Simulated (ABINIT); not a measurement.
Crystal: NbC (Niobocarbide).

```xyz
2
Lattice="0.0000 2.2346 2.2346 2.2346 0.0000 2.2346 2.2346 2.2346 0.0000" Properties=species:S:1:pos:R:3 pbc="T T T"
Nb    0.0000    0.0000    0.0000
C     2.2346    2.2346    2.2346
```

Base run:

| Item | Value |
| --- | --- |
| Program | ABINIT 10.8.3 (patched build) |
| Functional | PW91 |
| Potentials or basis | JTH PAW PBE v2.0 |
| Cutoff | 544 eV |
| k mesh | 10 × 10 × 10 |
| Occupations | fermi-dirac, width 0.05 eV |
| Spin | no spin polarisation |

Its results: band gap on the k mesh none (metal or under the smearing width); pressure 2.9 GPa.

Question: After a change of settings the same cell gave: band gap on the k mesh none (metal or under the smearing width); pressure -7.0 GPa. Which change was it?
A. functional from PW91 to PBEsol; potentials or basis from JTH PAW PBE v2.0 to PseudoDojo NC SR PBEsol v0.4 stringent; cutoff from 544 eV to 1116 eV
B. functional from PW91 to HCTH407
C. functional from PW91 to RPBE
D. functional from PW91 to SOGGA

Answer: D.

SOGGA binds more tightly than PW91, so the same cell stands under less pressure.

Caveats: the PAW data sets were made with another functional, which shifts forces and pressure a little.

Timing: 8 timed runs behind this (inputs of 2 atoms) took 15 s to 2.7 min of wall time each (median 48 s), on one thread of Arm Neoverse V1. For example: PBE single point, 15 s; HCTH407 band structure, 37 s; RPBE band structure, 42 s; PW91 band structure, 47 s; SOGGA band structure, 48 s; PBEsol band structure, 79 s. Each time covers all that its run computed. The hosts were shared with other jobs.
